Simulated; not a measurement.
**Equilibrium volume of ScCu by functional**

```yaml
crystal:
  lattice:
    - [3.25600, 0.00000, 0.00000]
    - [0.00000, 3.25600, 0.00000]
    - [0.00000, 0.00000, 3.25600]
  atoms:
    - { symbol: Sc, position: [0.50000, 0.50000, 0.50000] }
    - { symbol: Cu, position: [0.00000, 0.00000, 0.00000] }
```

The cell is COD entry 1523972, as deposited and not checked against the literature; nothing was relaxed.

All-electron LAPW, scalar-relativistic.

Numerical set-up: a Γ-centred 11×11×11 k mesh, Fermi–Dirac smearing of 0.05 eV, basis error target 0.5 meV/atom, no spin polarisation.

With PBE, a Birch–Murnaghan fit over five volumes gives V0 = 17.30 Å³/atom, B0 = 88.3 GPa and B0′ = 4.21. At the listed cell (17.26 Å³/atom) the functionals give these pressures:

```csv
functional,P (GPa)
PBE,0.19
LDA,-7.60
PBEsol,-3.91
r²SCAN,-1.71
```

(1) Taking the stiffness at this cell, B = B0 + B0′P = 89.1 GPa, to hold for all functionals, estimate each one's zero-pressure volume for this shape.

Answers

(1) Murnaghan's form from the cell, V0 = V (1 − B0′P/B)^(−1/B0′), gives LDA 16.05, PBEsol 16.58, r²SCAN 16.94 Å³/atom, against 17.30 for PBE; in length, LDA -2.5 %, PBEsol -1.4 %, r²SCAN -0.7 % from PBE. Each functional's own stiffness differs, by 20 to 30 % at times, and the shifts of volume are uncertain by as much.

Cost: 8 timed runs behind this (inputs of 2 atoms) needed 14 to 19 s of wall time each (median 14 s), on one thread of Arm Neoverse V2 (where recorded). Some hosts were shared with other jobs. The program was a development build.
